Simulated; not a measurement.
## Sb on a Cu site + Cu on a Sb site in YbCuSb, calculated

Computed with a plane-wave PAW code (scalar-relativistic, PAW set soft_2): r2SCAN, no spin polarisation, 500 eV cutoff, k-mesh 3×3×3.

The relaxed host crystal (no gap at this level of theory):

```
CELL_PARAMETERS angstrom
4.42583 0.00000 0.00000
-2.21291 3.83288 0.00000
0.00000 0.00000 7.88487
ATOMIC_POSITIONS crystal
Cu 0.66667 0.33333 0.49895
Cu 0.33333 0.66667 0.99895
Sb 0.33333 0.66667 0.50015
Sb 0.66667 0.33333 0.00015
Yb 0.00000 0.00000 0.24989
Yb 0.00000 0.00000 0.74989
```

Supercell of 18 atoms, rows of the matrix [[-1,-2,0],[2,1,0],[0,0,1]] times the cell vectors; Sb on a Cu site at (0.667, 0.333, 0.499); Cu on a Sb site at (0.667, 1.333, 0.000) in fractions of the cell above. Atoms are relaxed at the host's cell, from a start shaken by 0.03 Å near the defect.

Task: How does the lattice relax around the defect?

Result: Distances from the Sb atom (Å), by shell of the perfect crystal:

```
shell  perfect crystal    relaxed, charge 0
 3 Sb             2.56                 2.91
 6 Yb             3.23  3.30 (3.28 to 3.31)
```

The largest move of an atom from its ideal place is 1.1 Å, so the cell rearranged and didn't merely relax.

| charge | gap of the cell on the mesh (eV) |
| --- | --- |
| 0 | 0.00 |

No formation energy is given, since most atoms moved, by that rearrangement or by a distortion of the host itself.

Caveats: 4f shell without a U, which puts 4f levels too near the Fermi level; most atoms moved far, the host may distort by itself; small supercell, so energies and levels can be off by tenths of an eV; one random start near the defect, so other minima are possible.

Wall-clock times, where recorded: r2SCAN single point (18 atoms), 33 s; r2SCAN cell relaxation (6 atoms), 2.8 min; r2SCAN relaxation (18 atoms), 29 min. They ran on 8 threads of Arm Neoverse V1. Launch command: `dft run input.yaml --threads 8 --pin off --max-ram 14336MiB --backend cpu --events-out ev --progress --plain --runs-dir out`. Each time covers all that its run computed. The machines were shared with other jobs. The program was a development build.
